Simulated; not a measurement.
# From the elastic tensor of ScB2 at 3 GPa (stress–strain coefficients) to moduli and sound speeds

Theory: DFT PBEsol, scalar-relativistic, plane waves, PAW. Plane waves to 420 eV; Γ-centred k mesh 18×18×12; Fermi-Dirac smearing of 0.15 eV. No spin polarisation.

The structure is hexagonal, space group P6/mmm (No. 191). The conventional cell has a = 3.111 Å, b = 3.111 Å, c = 3.468 Å, α = 90.00°, β = 90.00°, γ = 120.00°. Around Sc (site symmetry 6/mmm) lie 12 B at 2.50 Å. B (site symmetry -6m2) has 3 B at 1.80 Å as nearest neighbours.

In a metal, frequencies and elastic constants depend on the k mesh and the smearing, soft modes and shear constants most.

Relaxed-ion constants (GPa, on the Cartesian axes of the calculation):
```
534.5  56.1  82.5   0.0   0.0   0.0
 56.1 534.5  82.5   0.0   0.0   0.0
 82.5  82.5 399.2   0.0   0.0   0.0
  0.0   0.0   0.0 203.2   0.0   0.0
  0.0   0.0   0.0   0.0 203.2   0.0
  0.0   0.0   0.0   0.0   0.0 239.2
```

Density 3.803 g/cm³; 3 atoms in 29.07 Å³.

The values that follow are for a polycrystal of randomly turned grains, by Hill's mean where one number stands.

With S = C⁻¹: B_V = (C11+C22+C33+2(C12+C13+C23))/9, G_V = (C11+C22+C33−C12−C13−C23+3(C44+C55+C66))/15, 1/B_R = S11+S22+S33+2(S12+S13+S23), 15/G_R = 4(S11+S22+S33−S12−S13−S23)+3(S44+S55+S66); Hill is their mean. Then v_l = √((B+4G/3)/ρ), v_t = √(G/ρ), v_m = [(2/v_t³+1/v_l³)/3]^(−1/3) and Θ = (ħ/k_B)·v_m·(6π²n/V)^(1/3) for n atoms in the volume V; E = 9BG/(3B+G), ν = (3B−2G)/(2(3B+G)) and A^U = 5G_V/G_R + B_V/B_R − 6.

| Property | Result |
| --- | --- |
| Bulk modulus, Voigt / Reuss / Hill | 212.2 / 209.8 / 211.0 GPa |
| Shear modulus, Voigt / Reuss / Hill | 212.3 / 208.9 / 210.6 GPa |
| Young's modulus | 474 GPa |
| Poisson ratio | 0.126 |
| Pugh ratio B/G | 1.00 |
| Universal anisotropy index | 0.09 |
| Longitudinal and transverse sound speeds | 11372 and 7442 m/s |
| Debye temperature from the mean sound speed | 1139 K |

Cost: 1 run of about 3.8 core-minutes, on Arm Neoverse V2 (shared hosts).